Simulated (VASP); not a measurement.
# RbCl (Fm-3m) in VASP: notebook, part 2 of 2

VASP 6.6.1. Earlier steps stand in the parts before.

### 4 Equation of state, PBEsol, 34.39 Å³/atom (volume scaled by 0.98)

INCAR

```
PREC = Accurate ; ENCUT = 520
EDIFF = 1E-7 ; ISMEAR = -1
SIGMA = 0.05 ; LREAL = False
LASPH = True ; NELM = 80
ALGO = Normal ; ISIF = 2
LWAVE = False ; LCHARG = False
GGA = PS ; NBANDS = 15
```

KPOINTS

```
Automatic mesh
0
Gamma
  7 7 7
```

POSCAR

```
RbCl
1.0
    0.0000000000      3.2520261836      3.2520261836
    3.2520261836      0.0000000000      3.2520261836
    3.2520261836      3.2520261836      0.0000000000
Rb Cl
1 1
Direct
    0.0000000000      0.0000000000      0.0000000000
    0.5000000000      0.5000000000      0.5000000000
```

The run is started by

```bash
$ cat potpaw_PBE.64/Rb_sv/POTCAR potpaw_PBE.64/Cl/POTCAR > POTCAR
$ mpirun -np 1 vasp_std > vasp.out
```

Wall time 32 s (1 thread of Intel Xeon Platinum 8375C at 2.90GHz (Ice Lake), shared host); peak memory 0.2 GiB.

The run converged. Its results:

- Free energy: -6.8929 eV
- Pressure: 0.3 GPa
- Band gap on the k mesh: 4.95 eV, direct

Caveat: the PAW data sets were made with another functional, which shifts forces and pressure a little; an odd mesh through Γ misses points on the zone boundary, where band edges often lie.

### 5 Equation of state, PBEsol, 35.80 Å³/atom (volume scaled by 1.02)

INCAR is that of step 4.

KPOINTS is that of step 4.

POSCAR

```
RbCl
1.0
    0.0000000000      3.2956827511      3.2956827511
    3.2956827511      0.0000000000      3.2956827511
    3.2956827511      3.2956827511      0.0000000000
Rb Cl
1 1
Direct
    0.0000000000      0.0000000000      0.0000000000
    0.5000000000      0.5000000000      0.5000000000
```

The run is started by

```bash
$ cat potpaw_PBE.64/Rb_sv/POTCAR potpaw_PBE.64/Cl/POTCAR > POTCAR
$ mpirun -np 1 vasp_std > vasp.out
```

Wall time 34 s (1 thread of Intel Xeon Platinum 8375C at 2.90GHz (Ice Lake), shared host); peak memory 0.2 GiB.

It converged, with:

| Property | Result |
| --- | --- |
| Free energy | -6.8933 eV |
| Pressure | -0.3 GPa |
| Band gap on the k mesh | 4.83 eV, direct |

Caveat: the PAW data sets were made with another functional, which shifts forces and pressure a little; an odd mesh through Γ misses points on the zone boundary, where band edges often lie.

### 6 Equation of state, PBEsol, 36.50 Å³/atom (volume scaled by 1.04)

INCAR is that of step 5.

KPOINTS is that of step 5.

POSCAR

```
RbCl
1.0
    0.0000000000      3.3170838881      3.3170838881
    3.3170838881      0.0000000000      3.3170838881
    3.3170838881      3.3170838881      0.0000000000
Rb Cl
1 1
Direct
    0.0000000000      0.0000000000      0.0000000000
    0.5000000000      0.5000000000      0.5000000000
```

Potentials or basis: VASP PAW PBE potentials, release 64 (Rb_sv, Cl).

The run is started by

```bash
$ cat potpaw_PBE.64/Rb_sv/POTCAR potpaw_PBE.64/Cl/POTCAR > POTCAR
$ mpirun -np 1 vasp_std > vasp.out
```

Run time: 34 s. Hardware: 1 thread of Intel Xeon Platinum 8375C at 2.90GHz (Ice Lake), shared host; peak memory 0.2 GiB.

The run converged. Its results:

```
Free energy            : -6.8894 eV
Pressure               : -0.6 GPa
Band gap on the k mesh : 4.78 eV, direct
```

Caveat: the PAW data sets were made with another functional, which shifts forces and pressure a little; an odd mesh through Γ misses points on the zone boundary, where band edges often lie.

### 7 Equation of state, PBEsol, 37.20 Å³/atom (volume scaled by 1.06)

INCAR is that of step 6.

KPOINTS is that of step 6.

POSCAR

```
RbCl
1.0
    0.0000000000      3.3382123806      3.3382123806
    3.3382123806      0.0000000000      3.3382123806
    3.3382123806      3.3382123806      0.0000000000
Rb Cl
1 1
Direct
    0.0000000000      0.0000000000      0.0000000000
    0.5000000000      0.5000000000      0.5000000000
```

The run is started by

```bash
$ cat potpaw_PBE.64/Rb_sv/POTCAR potpaw_PBE.64/Cl/POTCAR > POTCAR
$ mpirun -np 1 vasp_std > vasp.out
```

Wall time 35 s (1 thread of Intel Xeon Platinum 8375C at 2.90GHz (Ice Lake), shared host); peak memory 0.2 GiB.

Results (log left out):

```
Free energy            : -6.8833 eV
Pressure               : -0.8 GPa
Band gap on the k mesh : 4.72 eV, direct
```

Caveat: the PAW data sets were made with another functional, which shifts forces and pressure a little; an odd mesh through Γ misses points on the zone boundary, where band edges often lie.

### 8 Equation of state, PBEsol

No new run: the results of the series are fitted here.

What came out:

```
Equilibrium volume                      : 35.12 Å³/atom
Bulk modulus                            : 16.5 GPa
Pressure derivative of the bulk modulus : 5.2
```

Energy against volume, from the lowest point:
```tsv
volume (Å³/atom)	energy (meV/atom)
32.989	7.59
33.690	3.28
34.392	0.82
35.094	0.00
35.796	0.64
36.498	2.56
37.200	5.61
```

Caveat: the PAW data sets were made with another functional, which shifts forces and pressure a little.

### 9 Equation of state, PBE, 32.99 Å³/atom (volume scaled by 0.94)

INCAR

```
SYSTEM = RbCl
PREC = Accurate
ENCUT = 520
EDIFF = 1E-7
ISMEAR = -1
SIGMA = 0.05
LREAL = .False.
LASPH = .True.
NELM = 60
ALGO = Normal
ISIF = 2
LWAVE = .False.
LCHARG = .False.
GGA = PE
NBANDS = 15
```

KPOINTS

```
regular mesh
0
Gamma
  7 7 7
  0 0 0
```

POSCAR

```
RbCl
1.0
    0.0000000000      3.2071649199      3.2071649199
    3.2071649199      0.0000000000      3.2071649199
    3.2071649199      3.2071649199      0.0000000000
Rb Cl
1 1
Direct
    0.0000000000      0.0000000000      0.0000000000
    0.5000000000      0.5000000000      0.5000000000
```

Potentials or basis: VASP PAW PBE potentials, release 64 (Rb_sv, Cl).

The run is started by

```bash
$ cat potpaw_PBE.64/Rb_sv/POTCAR potpaw_PBE.64/Cl/POTCAR > POTCAR
$ mpirun -np 1 vasp_std > vasp.out
```

It took 23 s on 1 thread of Intel Xeon Platinum 8488C (Sapphire Rapids), shared host; peak memory 0.19 GiB.

The run converged. Its results:

```
Free energy            : -6.6093 eV
Pressure               : 2.6 GPa
Band gap on the k mesh : 5.26 eV, direct
```

### 10 Equation of state, PBE, 33.69 Å³/atom (volume scaled by 0.96)

INCAR

```
PREC = Accurate ; ENCUT = 520
EDIFF = 1E-7 ; ISMEAR = -1
SIGMA = 0.05 ; LREAL = False
LASPH = True ; NELM = 100
ALGO = Normal ; ISIF = 2
LWAVE = False ; LCHARG = False
GGA = PE ; NBANDS = 15
```

KPOINTS

```
Automatic mesh
0
Gamma
  7 7 7
```

POSCAR

```
RbCl
1.0
    0.0000000000      3.2297513325      3.2297513325
    3.2297513325      0.0000000000      3.2297513325
    3.2297513325      3.2297513325      0.0000000000
Rb Cl
1 1
Direct
    0.0000000000      0.0000000000      0.0000000000
    0.5000000000      0.5000000000      0.5000000000
```

The run is started by

```bash
$ cat potpaw_PBE.64/Rb_sv/POTCAR potpaw_PBE.64/Cl/POTCAR > POTCAR
$ mpirun -np 1 vasp_std > vasp.out
```

Wall time 23 s (1 thread of Intel Xeon Platinum 8488C (Sapphire Rapids), shared host); peak memory 0.2 GiB.

The run converged. Its results:

```yaml
Free_energy: -6.6298 eV
Pressure: 2.1 GPa
Band_gap_on_the_k_mesh: 5.18 eV, direct
```

Caveat: an odd mesh through Γ misses points on the zone boundary, where band edges often lie.

### 11 Equation of state, PBE, 34.39 Å³/atom (volume scaled by 0.98)

INCAR

```
ALGO = Normal
EDIFF = 1E-7
ENCUT = 520
GGA = PE
ISIF = 2
ISMEAR = -1
LASPH = T
LCHARG = F
LREAL = F
LWAVE = F
NBANDS = 15
NELM = 100
PREC = Accurate
SIGMA = 0.05
```

KPOINTS

```
k-points
0
Gamma
  7 7 7
```

POSCAR

```
RbCl
1.0
    0.0000000000      3.2520261836      3.2520261836
    3.2520261836      0.0000000000      3.2520261836
    3.2520261836      3.2520261836      0.0000000000
Rb Cl
1 1
Direct
    0.0000000000      0.0000000000      0.0000000000
    0.5000000000      0.5000000000      0.5000000000
```

The run is started by

```bash
$ cat potpaw_PBE.64/Rb_sv/POTCAR potpaw_PBE.64/Cl/POTCAR > POTCAR
$ mpirun -np 1 vasp_std > vasp.out
```

Wall time 21 s (1 thread of Intel Xeon Platinum 8488C (Sapphire Rapids), shared host); peak memory 0.2 GiB.

Results (log left out):

- Free energy: -6.6460 eV
- Pressure: 1.6 GPa
- Band gap on the k mesh: 5.11 eV, direct

Caveat: an odd mesh through Γ misses points on the zone boundary, where band edges often lie.

### 12 Equation of state, PBE, 35.80 Å³/atom (volume scaled by 1.02)

INCAR

```
PREC = Accurate
ENCUT = 520
EDIFF = 1E-7
ISMEAR = -1
SIGMA = 0.05
LREAL = F
LASPH = T
NELM = 60
ALGO = Normal
ISIF = 2
LWAVE = F
LCHARG = F
GGA = PE
NBANDS = 15
```

KPOINTS

```
regular mesh
0
Gamma
  7 7 7
```

POSCAR

```
RbCl
1.0
    0.0000000000      3.2956827511      3.2956827511
    3.2956827511      0.0000000000      3.2956827511
    3.2956827511      3.2956827511      0.0000000000
Rb Cl
1 1
Direct
    0.0000000000      0.0000000000      0.0000000000
    0.5000000000      0.5000000000      0.5000000000
```

Potentials or basis: VASP PAW PBE potentials, release 64 (Rb_sv, Cl).

The run is started by

```bash
$ cat potpaw_PBE.64/Rb_sv/POTCAR potpaw_PBE.64/Cl/POTCAR > POTCAR
$ mpirun -np 1 vasp_std > vasp.out
```

It took 21 s on 1 thread of Intel Xeon Platinum 8488C (Sapphire Rapids), shared host; peak memory 0.2 GiB.

Results (log left out):

* Free energy: -6.6669 eV
* Pressure: 0.8 GPa
* Band gap on the k mesh: 4.98 eV, direct

Caveat: an odd mesh through Γ misses points on the zone boundary, where band edges often lie.

### 13 Equation of state, PBE, 36.50 Å³/atom (volume scaled by 1.04)

INCAR

```
SYSTEM = RbCl
ALGO = Normal ; EDIFF = 1E-7
ENCUT = 520 ; GGA = PE
ISIF = 2 ; ISMEAR = -1
LASPH = .True. ; LCHARG = .False.
LREAL = .False. ; LWAVE = .False.
NBANDS = 15 ; NELM = 100
PREC = Accurate ; SIGMA = 0.05
```

KPOINTS

```
k-points
0
Gamma
  7 7 7
  0 0 0
```

POSCAR

```
RbCl
1.0
    0.0000000000      3.3170838881      3.3170838881
    3.3170838881      0.0000000000      3.3170838881
    3.3170838881      3.3170838881      0.0000000000
Rb Cl
1 1
Direct
    0.0000000000      0.0000000000      0.0000000000
    0.5000000000      0.5000000000      0.5000000000
```

The run is started by

```bash
$ cat potpaw_PBE.64/Rb_sv/POTCAR potpaw_PBE.64/Cl/POTCAR > POTCAR
$ mpirun -np 1 vasp_std > vasp.out
```

Wall time 20 s (1 thread of Intel Xeon Platinum 8488C (Sapphire Rapids), shared host); peak memory 0.2 GiB.

Results (log left out):

```yaml
Free_energy: -6.6726 eV
Pressure: 0.4 GPa
Band_gap_on_the_k_mesh: 4.92 eV, direct
```

Caveat: an odd mesh through Γ misses points on the zone boundary, where band edges often lie.

### 14 Equation of state, PBE, 37.20 Å³/atom (volume scaled by 1.06)

INCAR

```
SYSTEM = RbCl
PREC     = Accurate       ! precision mode
ENCUT    = 520            ! plane-wave cutoff, eV
EDIFF    = 1E-7           ! SCF threshold, eV
ISMEAR   = -1             ! smearing method
SIGMA    = 0.05           ! smearing width, eV
LREAL    = .False.        ! projectors in reciprocal space
LASPH    = .True.         ! aspherical terms in the spheres
NELM     = 60             ! most SCF steps
ALGO     = Normal         ! electronic algorithm
ISIF     = 2              ! what is computed and relaxed
LWAVE    = .False.        ! write WAVECAR
LCHARG   = .False.        ! write CHGCAR
GGA      = PE             ! functional
NBANDS   = 15             ! bands
```

KPOINTS

```
regular mesh
0
Gamma
  7 7 7
  0 0 0
```

POSCAR

```
RbCl
1.0
    0.0000000000      3.3382123806      3.3382123806
    3.3382123806      0.0000000000      3.3382123806
    3.3382123806      3.3382123806      0.0000000000
Rb Cl
1 1
Direct
    0.0000000000      0.0000000000      0.0000000000
    0.5000000000      0.5000000000      0.5000000000
```

The run is started by

```bash
$ cat potpaw_PBE.64/Rb_sv/POTCAR potpaw_PBE.64/Cl/POTCAR > POTCAR
$ mpirun -np 1 vasp_std > vasp.out
```

It took 20 s on 1 thread of Intel Xeon Platinum 8488C (Sapphire Rapids), shared host; peak memory 0.2 GiB.

It converged, with:

```
Free energy            : -6.6754 eV
Pressure               : 0.1 GPa
Band gap on the k mesh : 4.86 eV, direct
```

Caveat: an odd mesh through Γ misses points on the zone boundary, where band edges often lie.

### 15 Equation of state, PBE

Potentials or basis: VASP PAW PBE potentials, release 64 (Rb_sv, Cl).

This step only gathers the single runs of the series.

What came out:

```yaml
Equilibrium_volume: "37.66 Å³/atom (rough: see the caveat)"
Bulk_modulus: 14.1 GPa (rough)
```

Energy against volume, from the lowest point:
| volume (Å³/atom) | energy (meV/atom) |
| --- | --- |
| 32.989 | 33.06 |
| 33.690 | 22.81 |
| 34.392 | 14.74 |
| 35.094 | 8.62 |
| 35.796 | 4.25 |
| 36.498 | 1.43 |
| 37.200 | 0.00 |

Caveat: the minimum lies near or beyond the end of the volumes run.
